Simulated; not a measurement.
Geometry optimisation: input, command and trajectory.

```yaml
crystal:
  lattice:
    - [-2.2686664946, 2.2686664946, 3.4917875974]
    - [2.2686664946, -2.2686664946, 3.4917875974]
    - [2.2686664946, 2.2686664946, -3.4917875974]
  atoms:
    - { symbol: Be, position: [0.75, 0.25, 0.5] }
    - { symbol: S, position: [0.0, 0.0, 0.0] }
    - { symbol: O, position: [0.3535201053, -0.0172026606, 0.0962792337] }
    - { symbol: O, position: [1.0172026606, 0.1134818943, 0.3707227659] }
    - { symbol: O, position: [0.8865181057, 0.2572408716, 0.9037207663] }
    - { symbol: O, position: [0.7427591284, 0.6464798947, 0.6292772341] }
basis:
  ecutwfc: 500
kpoints:
  mp_grid: { grid: [8, 8, 8] }
hamiltonian:
  xc: r2scan
scf:
  occupations: { method: gaussian, width: 0.02 }
output:
  forces: true
  stress: true
  eigenvalues: true
relax:
  adjacent_minimum: "off"
  f_tol: 0.01
  max_steps: 30
  cell: { stress_tol: 0.1, fix: [volume] }
```

```bash
dft run input.yaml --threads 1 --pin off --max-ram 2560MiB --backend cpu --events-out ev --progress --plain --runs-dir out
```

The calculation used DFT r2SCAN, scalar-relativistic, plane waves, PAW.

The volume is held at 1.03 times that of the relaxed cell.

Of 6 frames 5 are shown, positions in Å and forces in eV/Å; the SCF threshold varies from step to step. Steps run on the plane waves of an earlier cell, with a Pulay correction in the pressure. The basis is chosen afresh for the last frame, the zero of the energies, and at times for earlier ones too; energy and pressure step there, also at an unchanged geometry.

```xyz
6
Lattice="-2.2687 2.2687 3.4918 2.2687 -2.2687 3.4918 2.2687 2.2687 -3.4918" Properties=species:S:1:pos:R:3:forces:R:3 pbc="T T T" step=1 free_energy_over_end_meV_per_atom=4.42 pressure_GPa=-4.87
Be    0.0000    2.2687    1.7459    0.0000    0.0000    0.0000
S     0.0000    0.0000    0.0000    0.0000    0.0000    0.0000
O    -0.6226    1.0595    0.8382    0.3807   -0.3936   -0.3200
O    -1.2092    2.8913    2.6536   -0.3936   -0.3807    0.3200
O     0.6226    3.4779    0.8382   -0.3807    0.3936   -0.3200
O     1.2092    1.6460    2.6536    0.3936    0.3807    0.3200
6
Lattice="-2.2721 2.2721 3.4813 2.2721 -2.2721 3.4813 2.2721 2.2721 -3.4813" Properties=species:S:1:pos:R:3:forces:R:3 pbc="T T T" step=2 free_energy_over_end_meV_per_atom=2.14 pressure_GPa=-3.68
Be    0.0000    2.2721    1.7407    0.0000    0.0000    0.0000
S     0.0000    0.0000    0.0000    0.0000    0.0000    0.0000
O    -0.6147    1.0597    0.8350    0.2669   -0.2361   -0.1888
O    -1.2123    2.8868    2.6463   -0.2361   -0.2669    0.1888
O     0.6147    3.4844    0.8350   -0.2669    0.2361   -0.1888
O     1.2123    1.6574    2.6463    0.2361    0.2669    0.1888
6
Lattice="-2.2802 2.2802 3.4566 2.2802 -2.2802 3.4566 2.2802 2.2802 -3.4566" Properties=species:S:1:pos:R:3:forces:R:3 pbc="T T T" step=3 free_energy_over_end_meV_per_atom=0.02 pressure_GPa=-0.99
Be    0.0000    2.2802    1.7283    0.0000    0.0000    0.0000
S     0.0000    0.0000    0.0000    0.0000    0.0000    0.0000
O    -0.5925    1.0639    0.8291    0.0117    0.0131    0.0248
O    -1.2163    2.8727    2.6275    0.0131   -0.0117   -0.0248
O     0.5925    3.4965    0.8291   -0.0117   -0.0131    0.0248
O     1.2163    1.6877    2.6275   -0.0131    0.0117   -0.0248
6
Lattice="-2.2798 2.2798 3.4578 2.2798 -2.2798 3.4578 2.2798 2.2798 -3.4578" Properties=species:S:1:pos:R:3:forces:R:3 pbc="T T T" step=4 free_energy_over_end_meV_per_atom=0.00 pressure_GPa=-0.96
Be    0.0000    2.2798    1.7289    0.0000    0.0000    0.0000
S     0.0000    0.0000    0.0000    0.0000    0.0000    0.0000
O    -0.5909    1.0647    0.8296    0.0069   -0.0168    0.0011
O    -1.2151    2.8707    2.6282   -0.0168   -0.0069   -0.0011
O     0.5909    3.4949    0.8296   -0.0069    0.0168    0.0011
O     1.2151    1.6889    2.6282    0.0168    0.0069   -0.0011
6
Lattice="-2.2795 2.2795 3.4587 2.2795 -2.2795 3.4587 2.2795 2.2795 -3.4587" Properties=species:S:1:pos:R:3:forces:R:3 pbc="T T T" step=6 free_energy_over_end_meV_per_atom=0.00 pressure_GPa=-0.95
Be    0.0000    2.2795    1.7293    0.0000    0.0000    0.0000
S     0.0000    0.0000    0.0000    0.0000    0.0000    0.0000
O    -0.5908    1.0641    0.8303    0.0044   -0.0093   -0.0047
O    -1.2154    2.8703    2.6283   -0.0093   -0.0044    0.0047
O     0.5908    3.4949    0.8303   -0.0044    0.0093   -0.0047
O     1.2154    1.6887    2.6283    0.0093    0.0044    0.0047
```

Time: 2.9 min on 1 thread of Arm Neoverse V2, with other jobs on the host, peak memory 0.58 GiB.